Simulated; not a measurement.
# AlP: varying the input

Aim: change settings of a sound input for AlP at random, sound and unsound, see how each run ends, and step back from each failure until it runs.

Computed with an electronic-structure code (DFT PBE, scalar-relativistic, plane waves, PAW for the reference; the trials change it, as their inputs show, unless a step's input says otherwise).

13 further runs of the same task are left out: 2 that didn't finish, 11 set aside as unsound or not needed.

**1. Starting point**

The structure is cubic, space group F-43m (No. 216). The conventional cell has a = 5.473 Å, b = 5.473 Å, c = 5.473 Å, α = 90.00°, β = 90.00°, γ = 90.00°. Al (site symmetry -43m) has 4 P at 2.37 Å as nearest neighbours. Around P (site symmetry -43m) lie 4 Al at 2.37 Å.

Coordinates:

```
Al P
1.0
     0.00000    2.73648    2.73648
     2.73648    0.00000    2.73648
     2.73648    2.73648    0.00000
Al P
1 1
Direct
  0.00000 0.00000 0.00000
  0.75000 0.75000 0.75000
```

The structure comes from the Materials Project (structure only); it is used as listed.

**2. The reference run**

Input file input.yaml:

```yaml
crystal:
  lattice:
    - [0.0, 2.736483713, 2.736483713]
    - [2.736483713, 0.0, 2.736483713]
    - [2.736483713, 2.736483713, 0.0]
  atoms:
    - { symbol: Al, position: [0.0, 0.0, 0.0] }
    - { symbol: P, position: [0.75, 0.75, 0.75] }
basis:
  ecutwfc: 420
kpoints:
  mp_grid: { grid: [4, 4, 4] }
hamiltonian:
  xc: pbe
scf:
  occupations: { method: gaussian, width: 0.1 }
output:
  forces: true
  stress: true
  eigenvalues: true
```

The run is started by

```
$ dft run input.yaml --threads 1 --pin off --max-ram 1331MiB --backend cpu --events-out ev --progress --plain --runs-dir out
```

Standard output (excerpt; [...] marks lines left out):

```text
Warning: RAYON_NUM_THREADS=1 ignored (pool sized by the plan → 1); use --threads N
[...]
Pseudopotentials: kind: paw
Pseudopotential: Al, paw, valence charge 3, recommended cutoff 420 eV (normal), Al.paw
Pseudopotential: P, paw, valence charge 5, recommended cutoff 420 eV (normal), P.paw
Functional definition: PBE
[...]
Crystal: 2 atoms, lattice volume = 40.983 Å³
Basis set: ecut = 420 eV, 821 PW (Γ), exchange–correlation on 54×54×54 points (8 copies of the dense FFT grid, shifted against one another)
Bands: 8, of which v1, the nominal top of the filled ones, is band 4 counted from 1 (3 counted from 0)
Symmetry: 24 space group operations
Space group: F-43m (ITA 216), of the structure as read, at distance tolerance 3.4e-5 Å
k-points: 8 of 64 (time reversal used)
[...]
SCF iter   1: F=—  HF=-1294.344602 eV  |F-HF|=—  |Δ(HF+E_count)|=         —  Δρ=6.94e-4  dr2=2.09e-4  ethr=1.77e-3  ⟨swp⟩=5.5  Hψ=564  notcnv=0
[...]
SCF iter   6: F=-1294.344709 eV  HF=-1294.344709 eV  |F-HF|=4.16e-11  |Δ(HF+E_count)|=   1.15e-9  Δρ=6.81e-7  dr2=1.61e-10  ethr=1.01e-10  ⟨swp⟩=3.8  Hψ=413  notcnv=0
[...]
SCF converged after 6 iterations
Free energy (F): -1294.344709 eV
[...]
E sigma→0 (E₀):  -1294.344709 eV
Fermi energy:    5.800647 eV
[...]
--- Forces (eV/Å), atoms counted from 1 ---
  atom   1  Al    -0.00000000     0.00000000    -0.00000000
  atom   2  P      0.00000000     0.00000000     0.00000000
[...]
--- Stress (GPa, compression-positive) ---
        2.029094      -0.000000      -0.000000
        0.000000       2.029094       0.000000
       -0.000000       0.000000       2.029094
  P = ⅓ Tr σ = 2.0291 GPa (20.291 kbar)
--- Band table (eV; the first three rows and the last of 8) ---
  k-point 0: bands = ["-6.4492", "5.0149", "5.0149", "5.0149", "8.2557", "9.5435", "9.5435", "9.5435"]
[...]
```

Run time: 2.8 s. Hardware: 1 thread of an x86-64 CPU, shared host; peak memory 0.28 GiB.

Result: -647.1724 eV/atom at zero smearing, pressure 2.03 GPa and a gap of 1.57 eV on the mesh.

Settings here are deliberately varied, not converged. Energies are extrapolated to zero smearing. Many trials also carry a cap on SCF cycles, which stays when other changes are undone.

**3. Trial 1**

Input file input.yaml:

```yaml
crystal:
  lattice:
    - [0.0, 2.736483713, 2.736483713]
    - [2.736483713, 0.0, 2.736483713]
    - [2.736483713, 2.736483713, 0.0]
  atoms:
    - { symbol: Al, position: [0.0, 0.0, 0.0], spin: 0.1 }
    - { symbol: P, position: [0.75, 0.75, 0.75] }
basis:
  precision: f64
kpoints:
  mp_grid: { kspacing: 0.59 }
hamiltonian:
  xc: revpbe
scf:
  occupations: { method: tetrahedron_uncorrected }
  lower_state_search: "off"
output:
  forces: true
  stress: true
  eigenvalues: true
  populations: true
magnetization:
  spin_polarized: true
```

The run is started by

```
$ dft run input.yaml --threads 1 --pin off --max-ram 1331MiB --backend cpu --events-out ev --progress --plain --runs-dir out
```

Standard output (excerpt; [...] marks lines left out):

```text
Warning: RAYON_NUM_THREADS=1 ignored (pool sized by the plan → 1); use --threads N
[...]
Pseudopotentials: kind: paw
Pseudopotential: Al, paw, valence charge 3, recommended cutoff 420 eV (normal), Al.paw
Pseudopotential: P, paw, valence charge 5, recommended cutoff 420 eV (normal), P.paw
Functional definition: revPBE
[...]
Crystal: 2 atoms, lattice volume = 40.983 Å³
Basis set: ecut = 420 eV, 821 PW (Γ), exchange–correlation on 54×54×54 points (8 copies of the dense FFT grid, shifted against one another)
Bands: 9, of which v1, the nominal top of the filled ones, is band 4 counted from 1 (3 counted from 0)
Symmetry: 24 space group operations
Space group: F-43m (ITA 216), of the structure as read, at distance tolerance 3.4e-5 Å
Magnetic group: BNS 216.74 (UNI 1576), of the structure as read, at distance tolerance 3.4e-5 Å
k-points: 8 of 64 (time reversal used)
[...]
Starting moments: Σ|m| = 0.1 μB on 1 of 2 sites
[...]
WARN: the starting moments were not kept: the SCF closed with an absolute magnetisation of 2.3e-6 μB, where they sum to 0.1 μB in size (1 site). That is at most 0.1 of that sum. Measured as dr2_m measures the in/out step, that magnetisation stands 7.2e-13 eV from none, at or under the [...]
SCF converged after 12 iterations
Magnetization: 0.0000 μB (4.0000 up, 4.0000 down)
Absolute magnetization: 0.0000 μB (∫|ρ↑−ρ↓|, with the PAW one-centre terms)
Spin contamination: 0.0000 ħ² per cell (⟨S²⟩ above its minimum at these occupations)
Per-site moments (μB) at R_I (Å): [(3.3577557371676573e-7, 0.9775690701564007), (3.49372662815294e-8, 0.9775690701564007)]
Free energy (F): -1298.804146 eV
[...]
E sigma→0 (E₀):  -1298.804146 eV
Fermi energy:    5.075398 eV
[...]
--- Forces (eV/Å), atoms counted from 1 ---
  atom   1  Al    -0.00000000     0.00000000     0.00000000
  atom   2  P      0.00000000    -0.00000000    -0.00000000
[...]
--- Stress (GPa, compression-positive) ---
        3.285316       0.000000      -0.000000
       -0.000000       3.285316       0.000000
       -0.000000       0.000000       3.285316
  P = ⅓ Tr σ = 3.2853 GPa (32.853 kbar)
--- Band table (eV; the first three rows and the last of 16) ---
  k-point 0 ↑: bands = ["-6.3715", "5.0754", "5.0754", "5.0754", "8.4243", "9.6358", "9.6358", "9.6358", "13.8408"]
[...]
--- Löwdin populations: 2 sites ---
  site symbol       q [e]    m [muB]
     0     Al      2.5734     0.0000
     1      P      5.3667    -0.0000
  spilling = 0.007497 (of n_electrons = 8.000000)
```

It took 8.3 s on 1 thread of an x86-64 CPU, shared host; peak memory 0.28 GiB.

The run converges in 12 SCF iterations on 8 irreducible k-points: pressure 3.29 GPa, gap between the k-points 1.63 eV, cell moment 0.00 μB. It warns that the starting moments were lost.

**4. Trial 2**

input.yaml: that of step 2 with these lines changed.

```diff
@@ -2,5 +2,5 @@
   lattice:
-    - [0.0, 2.736483713, 2.736483713]
-    - [2.736483713, 0.0, 2.736483713]
-    - [2.736483713, 2.736483713, 0.0]
+    - [0.0, 2.7901538821, 2.7901538821]
+    - [2.7901538821, 0.0, 2.7901538821]
+    - [2.7901538821, 2.7901538821, 0.0]
   atoms:
@@ -10,2 +10,3 @@
   ecutwfc: 420
+  ecutrho_ratio: 3
 kpoints:
```

The run is started by

```
$ dft run input.yaml --threads 1 --pin off --max-ram 1331MiB --backend cpu --events-out ev --progress --plain --runs-dir out
```

Standard output:

```text
Warning: basis.ecutrho_ratio = 3 (ecutrho = 1260 eV) is below the records' recommended 1680 eV
settings of this run that can trade accuracy for cost: basis.ecutrho_ratio < 4. Do not mix this run's numbers with those of runs without the same settings; the input reference describes each key
Warning: RAYON_NUM_THREADS=1 ignored (pool sized by the plan → 1); use --threads N
Engine: dft, x86_64-unknown-linux-gnu
Pseudopotentials: kind: paw
Pseudopotential: Al, paw, valence charge 3, recommended cutoff 420 eV (normal), Al.paw
Pseudopotential: P, paw, valence charge 5, recommended cutoff 420 eV (normal), P.paw
Functional definition: PBE
  parameter kappa = 0.804
  parameter beta = 0.06672455060314922
  exchange = pbe_x(kappa = kappa, mu = beta*pi^2/3)
  correlation = pbe_c(beta = beta)
Crystal: 2 atoms, lattice volume = 43.442 Å³
Basis set: ecut = 420 eV, 869 PW (Γ), exchange–correlation on 60×60×60 points (8 copies of the dense FFT grid, shifted against one another)
Bands: 8, of which v1, the nominal top of the filled ones, is band 4 counted from 1 (3 counted from 0)
Symmetry: 24 space group operations
Space group: F-43m (ITA 216), of the structure as read, at distance tolerance 3.5e-5 Å
k-points: 8 of 64 (time reversal used)
Non-local potential: Al, projectors of the file, l = 0: 2, l = 1: 2, l = 2: 1
Non-local potential: P, projectors of the file, l = 0: 2, l = 1: 2, l = 2: 2
PAW form: soft (Blöchl's): semilocal exchange-correlation on the pseudo side does not see the compensation charge
PAW one-centre angular grid: Al, 110 points (default); XC on 64 Gauss nodes
PAW one-centre angular grid: P, 110 points (default); XC on 64 Gauss nodes
Initial density: superposition of atomic densities (neutral atoms: chi_scale 0, normalization atom), corrected by the library's trained network
Initial wavefunctions: pseudopotential atomic-orbital guess
Functional: x = pbe(κ = 0.804, μ = 0.2195149727645171), c = pbe(β = 0.06672455060314922)
SCF iter   1: F=—  HF=-1294.337682 eV  |F-HF|=—  |Δ(HF+E_count)|=         —  Δρ=4.96e-4  dr2=5.66e-5  ethr=1.77e-3  ⟨swp⟩=5.9  Hψ=578  notcnv=0
preconditioner: auto → none  [insulator: Δε(μ)=1.684 eV  Ē_g=9.602 eV  σ=0.100 eV  W_gap=1.00  n_scr=8 (ndim 8)  ℏωp=15.9 eV  f_vac=0.000  D(μ)=0.00/eV (n_scr^D=0)  ε∞_Penn≈3.8]
SCF iter   2: F=—  HF=-1294.337807 eV  |F-HF|=—  |Δ(HF+E_count)|=   1.25e-4  Δρ=2.92e-4  dr2=2.09e-5  ethr=7.07e-7  ⟨swp⟩=3.0  Hψ=184  notcnv=0
SCF iter   3: F=—  HF=-1294.337829 eV  |F-HF|=—  |Δ(HF+E_count)|=   2.21e-5  Δρ=1.22e-4  dr2=2.48e-6  ethr=2.61e-7  ⟨swp⟩=2.2  Hψ=94  notcnv=0
SCF iter   4: F=—  HF=-1294.337837 eV  |F-HF|=—  |Δ(HF+E_count)|=   7.71e-6  Δρ=2.91e-5  dr2=4.88e-7  ethr=3.09e-8  ⟨swp⟩=2.0  Hψ=96  notcnv=0
iter 5 did not close the SCF: its close was put off for the readings that it lacked (scf_convergence_deferred on its scf_iter line)
SCF iter   5: F=-1294.337837 eV  HF=-1294.337837 eV  |F-HF|=2.61e-8  |Δ(HF+E_count)|=   1.52e-7  Δρ=1.12e-5  dr2=6.30e-8  ethr=6.09e-9  ⟨swp⟩=1.5  Hψ=76  notcnv=0
SCF iter   6: F=-1294.337837 eV  HF=-1294.337837 eV  |F-HF|=2.64e-10  |Δ(HF+E_count)|=   7.69e-9  Δρ=1.50e-6  dr2=8.40e-10  ethr=7.88e-10  ⟨swp⟩=4.2  Hψ=412  notcnv=0
SCF 1 converged in 6 iterations: F = -1294.337837 eV  dr2 = 8.40e-10
SCF converged after 6 iterations
Free energy (F): -1294.337837 eV
Harris-Foulkes:  -1294.337837 eV  (|F-HF|=2.64e-10)
Internal energy: -1294.337837 eV  (E = F + TS)
E sigma→0 (E₀):  -1294.337837 eV
Fermi energy:    5.311714 eV
--- Per-component energies (eV) ---
  E_band       = 1.498458
  E_kinetic    = 92.292315
  E_local      = -87.429095  (includes V_loc(G=0)·N_el)
  E_nonlocal   = 44.041157
  E_hartree    = 26.469352
  E_xc         = -100.846781
  E_vxc        = -89.161114  (∫ρ·V_xc dr)
  E_paw        = -1036.698293  (= ΣΔE_a)
  E_vpaw       = -11.183479  (= ΣTr[D̂ρ^β])
  E_aug_tail   = 0.000005  (compensation charges beyond the density's cutoff)
  E_ewald      = -232.166497
  E_smearing   = -0.000000  (= −TS)
  E_closure    = -0.000000  (closes the sum)
  Σ components = -1294.337837   (vs F -1294.337837, Δ=0.00e0)
--- Forces (eV/Å), atoms counted from 1 ---
  atom   1  Al    -0.00000000     0.00000000    -0.00000000
  atom   2  P      0.00000000    -0.00000000     0.00000000
  max |Σ_I F_I| component: 1.39e-17 eV/Å
--- Stress (GPa, compression-positive) ---
       -2.685401       0.000000      -0.000000
       -0.000000      -2.685401       0.000000
       -0.000000       0.000000      -2.685401
  P = ⅓ Tr σ = -2.6854 GPa (-26.854 kbar)
--- Band table (eV; the first three rows and the last of 8) ---
  k-point 0: bands = ["-6.6701", "4.4717", "4.4717", "4.4717", "7.2213", "8.9172", "8.9172", "8.9172"]
  k-point 1: bands = ["-6.0626", "1.4036", "4.0524", "4.0524", "7.5157", "9.4971", "9.4971", "10.9900"]
  k-point 2: bands = ["-5.1421", "-0.7878", "3.7448", "3.7448", "7.0285", "9.2398", "9.2398", "12.5434"]
  k-point 7: bands = ["-4.5002", "-0.2990", "1.5309", "1.8587", "8.7684", "10.0720", "10.5550", "10.6013"]
settings of this run that can trade accuracy for cost: basis.ecutrho_ratio < 4. Do not mix this run's numbers with those of runs without the same settings; the input reference describes each key
```

Run time: 3.7 s. Hardware: 1 thread of an x86-64 CPU, shared host; peak memory 0.28 GiB.

The run converges in 6 SCF iterations on 8 irreducible k-points: energy 3.44 meV per atom above the reference, pressure -2.69 GPa, gap between the k-points 1.68 eV. It warns that the density cutoff lies under the recommended one.

**5. Trial 3**

input.yaml: that of step 2 with these lines changed.

```diff
@@ -13,5 +13,6 @@
 hamiltonian:
-  xc: pbe
+  xc: pbesol
 scf:
   occupations: { method: gaussian, width: 0.1 }
+  lower_state_search: "off"
 output:
```

The run is started by

```
$ dft run input.yaml --threads 1 --pin off --max-ram 1331MiB --backend cpu --events-out ev --progress --plain --runs-dir out
```

Standard output (excerpt; [...] marks lines left out):

```text
[...]
SCF converged after 6 iterations
Free energy (F): -1265.633809 eV
[...]
E sigma→0 (E₀):  -1265.633809 eV
Fermi energy:    5.676784 eV
[...]
--- Forces (eV/Å), atoms counted from 1 ---
  atom   1  Al    -0.00000000     0.00000000     0.00000000
  atom   2  P      0.00000000    -0.00000000    -0.00000000
[...]
--- Stress (GPa, compression-positive) ---
        0.290609       0.000000      -0.000000
       -0.000000       0.290609       0.000000
        0.000000       0.000000       0.290609
  P = ⅓ Tr σ = 0.2906 GPa (2.906 kbar)
--- Band table (eV; the first three rows and the last of 8) ---
  k-point 0: bands = ["-6.5234", "4.9643", "4.9643", "4.9643", "8.0915", "9.4311", "9.4311", "9.4311"]
[...]
```

It took 3.9 s on 1 thread of an x86-64 CPU, shared host; peak memory 0.28 GiB.

The run converges in 6 SCF iterations on 8 irreducible k-points: pressure 0.29 GPa, gap between the k-points 1.42 eV.

**6. Trial 4**

input.yaml: that of step 2 with these lines changed.

```diff
@@ -14,4 +14,6 @@
   xc: pbe
+  dispersion: d4
 scf:
-  occupations: { method: gaussian, width: 0.1 }
+  occupations: { method: tetrahedron_uncorrected }
+  max_iter: 100
 output:
@@ -20 +22,2 @@
   eigenvalues: true
+  optics: { e_range: [0, 10], sigma: 0.2 }
```

The run is started by

```
$ dft run input.yaml --threads 1 --pin off --max-ram 1331MiB --backend cpu --events-out ev --progress --plain --runs-dir out
```

Standard output (excerpt; [...] marks lines left out):

```text
Warning: RAYON_NUM_THREADS=1 ignored (pool sized by the plan → 1); use --threads N
[...]
Pseudopotentials: kind: paw
Pseudopotential: Al, paw, valence charge 3, recommended cutoff 420 eV (normal), Al.paw
Pseudopotential: P, paw, valence charge 5, recommended cutoff 420 eV (normal), P.paw
Functional definition: PBE
[...]
Crystal: 2 atoms, lattice volume = 40.983 Å³
Basis set: ecut = 420 eV, 821 PW (Γ), exchange–correlation on 54×54×54 points (8 copies of the dense FFT grid, shifted against one another)
Bands: 8, of which v1, the nominal top of the filled ones, is band 4 counted from 1 (3 counted from 0)
Symmetry: 24 space group operations
Space group: F-43m (ITA 216), of the structure as read, at distance tolerance 3.4e-5 Å
k-points: 8 of 64 (time reversal used)
[...]
SCF iter   1: F=—  HF=-1294.991568 eV  |F-HF|=—  |Δ(HF+E_count)|=         —  Δρ=6.96e-4  dr2=2.10e-4  ethr=1.77e-3  ⟨swp⟩=6.0  Hψ=623  notcnv=0
[...]
SCF iter   7: F=-1294.991657 eV  HF=-1294.991657 eV  |F-HF|=2.27e-13  |Δ(HF+E_count)|=  6.21e-11  Δρ=4.33e-8  dr2=1.02e-12  ethr=1.00e-12  ⟨swp⟩=6.0  Hψ=248  notcnv=0
[...]
NSCF: frozen V_eff on 1 k-points
SCF converged after 7 iterations
Free energy (F): -1294.991657 eV
[...]
E sigma→0 (E₀):  -1294.991657 eV
Fermi energy:    5.014875 eV
[...]
--- Forces (eV/Å), atoms counted from 1 ---
  atom   1  Al    -0.00000000     0.00000000    -0.00000000
  atom   2  P      0.00000000    -0.00000000    -0.00000000
[...]
--- Stress (GPa, compression-positive) ---
       -0.604167      -0.000000      -0.000000
        0.000000      -0.604167       0.000000
        0.000000       0.000000      -0.604167
  P = ⅓ Tr σ = -0.6042 GPa (-6.042 kbar)
--- Band table (eV; the first three rows and the last of 8) ---
  k-point 0: bands = ["-6.4492", "5.0149", "5.0149", "5.0149", "8.2557", "9.5435", "9.5435", "9.5435"]
[...]
```

It took 13 s on 1 thread of an x86-64 CPU, shared host; peak memory 0.32 GiB.

The run converges in 7 SCF iterations on 8 irreducible k-points: pressure -0.60 GPa, gap between the k-points 1.57 eV.

**7. Trial 5**

input.yaml: that of step 2 with these lines changed.

```diff
@@ -11,3 +11,3 @@
 kpoints:
-  mp_grid: { grid: [4, 4, 4] }
+  mp_grid: { grid: [2, 2, 2] }
 hamiltonian:
@@ -16,2 +16,5 @@
   occupations: { method: gaussian, width: 0.1 }
+  algorithm: damped
+  max_iter: 3
+  convergence: { accept_max_iter: true }
 output:
```

The run is started by

```
$ dft run input.yaml --threads 1 --pin off --max-ram 1331MiB --backend cpu --events-out ev --progress --plain --runs-dir out
```

Standard output:

```text
Error: YAML parse error: error: line 17 column 14: unknown variant `damped`, expected one of auto, density_mixing, direct_min
  --> <input>:17:14
   |
15 | scf:
16 |   occupations: { method: gaussian, width: 0.1 }
17 |   algorithm: damped
   |              ^ unknown variant `damped`, expected one of auto, density_mixing, direct_min
18 |   max_iter: 3
19 |   convergence: { accept_max_iter: true }
   |
```

Run time: 0.07 s. Hardware: 1 thread, shared host; peak memory 0.05 GiB.

The program refuses the input.

(Continued in part 2 of 2.)
